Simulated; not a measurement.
**CrBr2 under changes of volume**

One of the cells (29.557 Å³/atom); the others are scaled copies at fixed shape and fractional positions:

```
Br Cr
1.0
     3.74467   -1.83106    0.00000
     3.74467    1.83106    0.00000
    -0.72685    0.00000    6.46595
Br Cr
2 1
Direct
  0.35423 0.35423 0.76677
  0.64577 0.64577 0.23323
  0.00000 0.00000 0.00000
```

The cell is a database's computed one.

```yaml
Program: an electronic-structure code
Functional: RPBE
Potentials_or_basis: built-in PAW
Cutoff: "420 eV (not typed: the program's choice for these potentials)"
k_mesh: 8 × 8 × 4
Occupations: fermi-dirac, width 0.05 eV
Spin: collinear spin, ferromagnetic start
Starting_moments: "[0.0, 0.0, 3.0] μB"
```

```csv
volume (Å³/atom),energy over the lowest point (meV/atom),pressure (GPa),largest force (eV/Å)
27.783,?,?,?
28.374,24.90,3.4,0.300
28.966,14.13,2.5,0.150
29.557,6.60,1.6,0.016
30.148,1.99,0.9,0.117
30.739,0.00,0.2,0.235
31.330,0.36,-0.4,0.343
```

What does the run at 27.783 Å³/atom give?

Energy over the lowest point 39.28 meV/atom; pressure 4.4 GPa; largest force 0.463 eV/Å.

Worked out: A Birch-Murnaghan fit of order 3 (a polynomial in V^(-2/3)) to the other rows has its minimum at 30.94 Å³/atom with B0 = V·E''(V) = 32 GPa and B' = 4.5 at fixed shape and positions, which overstates the stiffness. It gives 39.26 meV/atom at 27.783 Å³/atom, against the run's 39.28, and -dE/dV = 4.4 GPa, against 4.4.

Energies are extrapolated to zero smearing.

Caveats: this functional lacks dispersion, which binds the layers, so the pressure and a relaxed spacing across them are unreliable; the PAW data sets come from PBE, with cores solved anew for the run's functional, which leaves a small shift of forces and pressure.

Timing: 7 timed runs behind this (RPBE single point; inputs of 3 atoms) needed 6 to 7.5 s of wall time each (median 6.1 s), on 2 threads of Intel Xeon Platinum 8581C (Emerald Rapids). Launch command: `dft run input.yaml --threads 2 --pin off --max-ram 5120MiB --backend cpu --events-out ev --progress --plain --runs-dir out`. The hosts were shared, so the times are rough. The program was a development build.
